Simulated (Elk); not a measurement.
The cell is the one relaxed in the Materials Project (mp-973534), not relaxed further here; entries there can be hypothetical.

A run on FeRe: DFT, PBE, all-electron APW+lo, non-relativistic limit (speed of light scaled up) (Elk 11.2.3 with local patches). The input:

```
tasks
  0
  110
  115

xctype
  20

rgkmax
  8.0

gmaxvr
  16.0

lmaxapw
  10

lmaxo
  7

lmaxi
  3

nrmtscf
  2.0

nempty
  8

epspot
  1e-06

epsengy
  1e-05

maxscl
  120

hmaxvr
  6.0

lradstp
  4

swidth
  0.001

solscf
  1000

tforce
  .true.

sppath
  './'

avec
  5.08093206055 0.00000000000 0.00000000000
  -2.54046603028 4.40021623935 0.00000000000
  0.00000000000 0.00000000000 7.82333198540

atoms
  2
  'Fe.in'
  1
  0.666666666667 0.333333333333 0.500000000000   0.000 0.000 0.000
  'Re.in'
  1
  0.333333333333 0.666666666667 0.000000000000   0.000 0.000 0.000

ngridk
  12 12 7
```

Sphere radii set in the species files: Re 2.34, Fe 2.00 bohr.

Total energy and RMS change of the potential by loop (first and last loops):

```json
{"loop": "1", "E (Ha)": "-17053.033709", "RMS ΔV (Ha)": "–"}
{"loop": "2", "E (Ha)": "-17055.239414", "RMS ΔV (Ha)": "2.28e+01"}
{"loop": "3", "E (Ha)": "-17064.624244", "RMS ΔV (Ha)": "1.36e+01"}
{"loop": "4", "E (Ha)": "-17048.017660", "RMS ΔV (Ha)": "6.81e+00"}
{"loop": "5", "E (Ha)": "-17043.164272", "RMS ΔV (Ha)": "2.74e+00"}
{"loop": "113", "E (Ha)": "-17052.116505", "RMS ΔV (Ha)": "1.46e-06"}
{"loop": "114", "E (Ha)": "-17052.116506", "RMS ΔV (Ha)": "1.47e-06"}
{"loop": "115", "E (Ha)": "-17052.116503", "RMS ΔV (Ha)": "1.86e-06"}
{"loop": "116", "E (Ha)": "-17052.116506", "RMS ΔV (Ha)": "1.76e-06"}
{"loop": "117", "E (Ha)": "-17052.116504", "RMS ΔV (Ha)": "1.55e-06"}
{"loop": "118", "E (Ha)": "-17052.116505", "RMS ΔV (Ha)": "1.43e-06"}
{"loop": "119", "E (Ha)": "-17052.116504", "RMS ΔV (Ha)": "1.50e-06"}
{"loop": "120", "E (Ha)": "-17052.116505", "RMS ΔV (Ha)": "–"}
```

**Question.** Did this run give a result to trust?

**Answer.** No. The loop stopped after 120 iterations without meeting its targets.

The Elk run behind this (2 atoms in its input) lasted 15 min of wall time on one thread (processor not recorded).
